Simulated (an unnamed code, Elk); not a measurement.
**Bands of CaF2**

```
Ca F
1.0
     0.00000    2.73125    2.73125
     2.73125    0.00000    2.73125
     2.73125    2.73125    0.00000
Ca F
1 2
Cartesian
  0.0000 0.0000 0.0000
  1.3656 1.3656 1.3656
  4.0969 4.0969 4.0969
```

Atoms are numbered in the order listed.

The cell is COD entry 5000222, as deposited and not checked against the literature; nothing was relaxed.

Method: DFT, PBE, all-electron APW+lo, Dirac cores, scalar-relativistic bands in Elk 11.2.3 with local patches.

Sampling and basis: a Γ-centred 8×8×8 k mesh, Fermi–Dirac smearing of 0.0272 eV, R·Kmax = 8 on the mean sphere radius, lmax = 10, no spin polarisation; local orbitals for empty d or f shells were added to the species files; the unnamed code's LAPW agrees with Elk's plain run of this crystal within 0.15 eV in the gap (where the two part, Elk's levels and gaps are left out).

Points in fractions of the reciprocal vectors of this cell: Γ (0, 0, 0), X (0.5, 0, 0.5), U (0.625, 0.25, 0.625), K (0.375, 0.375, 0.75), L (0.5, 0.5, 0.5), W (0.5, 0.25, 0.75). The path joins them by straight lines in the order Γ–X–U–K–Γ–L–W–X; legs that retrace an earlier one aren't tabulated. Energies are in eV from the top of the valence band.

Question: Metal or insulator at this level of theory?

Answer: An insulator or semiconductor: gap 7.30 eV, indirect from X (0.5, 0, 0.5) to Γ.

Question: Tabulate bands 10 to 15, counted from the lowest band of the run, along the path.

Answer: 
| k (1/Å) | point | band 10 | band 11 | band 12 | band 13 | band 14 | band 15 |
| --- | --- | --- | --- | --- | --- | --- | --- |
| 0.00 | Γ | -0.26 | -0.26 | -0.26 | 7.30 | 9.18 | 9.18 |
| 0.11 |  | -0.33 | -0.25 | -0.25 | 7.38 | 9.18 | 9.20 |
| 0.22 |  | -0.52 | -0.25 | -0.25 | 7.62 | 9.16 | 9.25 |
| 0.33 |  | -0.81 | -0.25 | -0.25 | 7.98 | 9.13 | 9.34 |
| 0.44 |  | -1.16 | -0.24 | -0.24 | 8.39 | 9.12 | 9.45 |
| 0.55 |  | -1.22 | -0.25 | -0.25 | 8.62 | 9.36 | 9.57 |
| 0.66 |  | -0.91 | -0.27 | -0.27 | 8.56 | 9.71 | 9.96 |
| 0.77 |  | -0.60 | -0.29 | -0.29 | 8.43 | 9.84 | 10.05 |
| 0.88 |  | -0.33 | -0.32 | -0.32 | 8.30 | 9.82 | 9.96 |
| 0.99 |  | -0.34 | -0.34 | -0.12 | 8.20 | 9.64 | 10.04 |
| 1.10 |  | -0.36 | -0.36 | -0.01 | 8.14 | 9.54 | 10.09 |
| 1.15 | X | -0.36 | -0.36 | 0.00 | 8.14 | 9.53 | 10.09 |
| 1.20 |  | -0.37 | -0.36 | 0.00 | 8.14 | 9.53 | 10.09 |
| 1.30 |  | -0.40 | -0.37 | -0.01 | 8.18 | 9.56 | 10.05 |
| 1.40 |  | -0.47 | -0.39 | -0.04 | 8.25 | 9.60 | 9.98 |
| 1.51 |  | -0.58 | -0.42 | -0.07 | 8.34 | 9.68 | 9.88 |
| 1.56 | U | -0.64 | -0.44 | -0.10 | 8.39 | 9.72 | 9.82 |
| 1.61 |  | -0.67 | -0.44 | -0.11 | 8.41 | 9.74 | 9.80 |
| 1.72 |  | -0.79 | -0.39 | -0.14 | 8.46 | 9.75 | 9.80 |
| 1.83 |  | -0.94 | -0.33 | -0.18 | 8.51 | 9.71 | 9.88 |
| 1.94 |  | -1.00 | -0.31 | -0.20 | 8.52 | 9.70 | 9.92 |
| 2.04 |  | -0.86 | -0.36 | -0.16 | 8.49 | 9.73 | 9.84 |
| 2.15 |  | -0.73 | -0.42 | -0.12 | 8.44 | 9.76 | 9.78 |
| 2.26 | K | -0.64 | -0.44 | -0.10 | 8.39 | 9.72 | 9.82 |
| 2.37 |  | -0.79 | -0.51 | -0.15 | 8.50 | 9.70 | 9.82 |
| 2.48 |  | -0.97 | -0.63 | -0.18 | 8.61 | 9.58 | 9.91 |
| 2.59 |  | -1.15 | -0.80 | -0.20 | 8.72 | 9.47 | 9.96 |
| 2.70 |  | -1.03 | -1.01 | -0.21 | 8.81 | 9.38 | 9.89 |
| 2.82 |  | -1.23 | -0.88 | -0.22 | 8.84 | 9.31 | 9.70 |
| 2.93 |  | -1.07 | -0.73 | -0.23 | 8.72 | 9.26 | 9.46 |
| 3.04 |  | -0.84 | -0.58 | -0.23 | 8.38 | 9.22 | 9.34 |
| 3.15 |  | -0.62 | -0.45 | -0.24 | 7.98 | 9.20 | 9.28 |
| 3.26 |  | -0.43 | -0.35 | -0.25 | 7.62 | 9.19 | 9.23 |
| 3.37 |  | -0.30 | -0.28 | -0.25 | 7.38 | 9.19 | 9.20 |
| 3.48 | Γ | -0.26 | -0.26 | -0.26 | 7.30 | 9.18 | 9.18 |
| 3.59 |  | -0.29 | -0.27 | -0.27 | 7.37 | 9.19 | 9.19 |
| 3.69 |  | -0.39 | -0.31 | -0.31 | 7.59 | 9.21 | 9.21 |
| 3.80 |  | -0.53 | -0.37 | -0.37 | 7.91 | 9.23 | 9.23 |
| 3.90 |  | -0.69 | -0.44 | -0.44 | 8.30 | 9.27 | 9.27 |
| 4.01 |  | -0.85 | -0.53 | -0.53 | 8.70 | 9.30 | 9.30 |
| 4.11 |  | -1.00 | -0.62 | -0.62 | 9.07 | 9.34 | 9.34 |
| 4.22 |  | -1.12 | -0.71 | -0.71 | 9.36 | 9.36 | 9.38 |
| 4.32 |  | -1.20 | -0.78 | -0.78 | 9.39 | 9.39 | 9.60 |
| 4.43 |  | -1.23 | -0.83 | -0.83 | 9.40 | 9.40 | 9.74 |
| 4.48 | L | -1.24 | -0.83 | -0.83 | 9.40 | 9.40 | 9.76 |
| 4.53 |  | -1.20 | -0.83 | -0.81 | 9.37 | 9.40 | 9.76 |
| 4.64 |  | -1.05 | -0.82 | -0.70 | 9.20 | 9.43 | 9.78 |
| 4.75 |  | -0.95 | -0.73 | -0.56 | 8.98 | 9.49 | 9.81 |
| 4.86 |  | -0.96 | -0.54 | -0.45 | 8.78 | 9.55 | 9.85 |
| 4.97 |  | -0.99 | -0.37 | -0.36 | 8.63 | 9.63 | 9.89 |
| 5.07 |  | -1.01 | -0.31 | -0.22 | 8.53 | 9.69 | 9.92 |
| 5.18 |  | -1.03 | -0.29 | -0.12 | 8.48 | 9.74 | 9.94 |
| 5.29 | W | -1.04 | -0.28 | -0.09 | 8.46 | 9.76 | 9.94 |
| 5.40 |  | -0.86 | -0.29 | -0.08 | 8.43 | 9.79 | 9.80 |
| 5.50 |  | -0.68 | -0.31 | -0.06 | 8.35 | 9.69 | 9.88 |
| 5.60 |  | -0.53 | -0.33 | -0.03 | 8.26 | 9.61 | 9.97 |
| 5.71 |  | -0.43 | -0.35 | -0.01 | 8.18 | 9.56 | 10.05 |
| 5.81 |  | -0.37 | -0.36 | 0.00 | 8.14 | 9.53 | 10.09 |
| 5.87 | X | -0.36 | -0.36 | 0.00 | 8.14 | 9.53 | 10.09 |

Question: What is the character of the state at the top of the valence band on the path?

Answer: F p 92 % inside the spheres, with 7 % between them (or in higher l).

Question: What is the character of the state at the bottom of the conduction band on the path?

Answer: F s 13 %, Ca s 10 % inside the spheres, with 77 % between them (or in higher l).

Kohn–Sham gaps of semilocal functionals usually fall short of measured ones.

Wall time of the runs with 3 atoms in the input: unnamed code, 16 s on one thread of Arm Neoverse V2. The hosts were shared with other jobs. The unnamed code was a development build.
